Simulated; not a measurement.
InBi under changes of volume

One of the cells (29.752 Å³/atom); the others are scaled copies at fixed shape and fractional positions:

```xyz
4
Lattice="4.9589 0.0000 0.0000 0.0000 4.9589 0.0000 0.0000 0.0000 4.8396" Properties=species:S:1:pos:R:3 pbc="T T T"
Bi    2.4794    0.0000    2.9434
Bi    0.0000    2.4794    1.8962
In    2.4794    2.4794    0.0000
In    0.0000    0.0000    0.0000
```

| Item | Value |
| --- | --- |
| Program | unnamed code |
| Functional | BLYP |
| Potentials or basis | built-in PAW |
| Cutoff | 420 eV (not typed: the program's choice for these potentials) |
| k mesh | 6 × 6 × 6 |
| Occupations | fermi-dirac, width 0.05 eV |
| Spin | no spin polarisation |

| volume (Å³/atom) | energy over the lowest point (meV/atom) | pressure (GPa) | largest force (eV/Å) |
| --- | --- | --- | --- |
| 27.967 | ? | ? | ? |
| 28.562 | 97.98 | 8.3 | 0.182 |
| 29.157 | 69.68 | 7.0 | 0.114 |
| 29.752 | 46.19 | 5.7 | 0.051 |
| 30.347 | 27.04 | 4.6 | 0.005 |
| 30.942 | 11.77 | 3.6 | 0.057 |
| 31.537 | 0.00 | 2.7 | 0.104 |

Question: What does the run at 27.967 Å³/atom give?

Answer: Energy over the lowest point 131.65 meV/atom; pressure 9.9 GPa; largest force 0.258 eV/Å.

Worked out: A Birch-Murnaghan fit of order 3 (a polynomial in V^(-2/3)) to the other rows has no minimum within the range. It gives 131.66 meV/atom at 27.967 Å³/atom, against the run's 131.65, and -dE/dV = 9.8 GPa, against 9.9.

Energies are extrapolated to zero smearing.

Caveats: the PAW data sets come from PBE, with cores solved anew for the run's functional, which leaves a small shift of forces and pressure.

Time and hardware: 7 timed runs behind this (BLYP single point; inputs of 4 atoms) took 11 to 18 s of wall time each (median 13 s), on 2 threads of AMD EPYC (Zen 3). Launch command: `dft run input.yaml --threads 2 --pin off --max-ram 5120MiB --backend cpu --events-out ev --progress --plain --runs-dir out`. The hosts were shared, so the times are rough. The program was a development build.
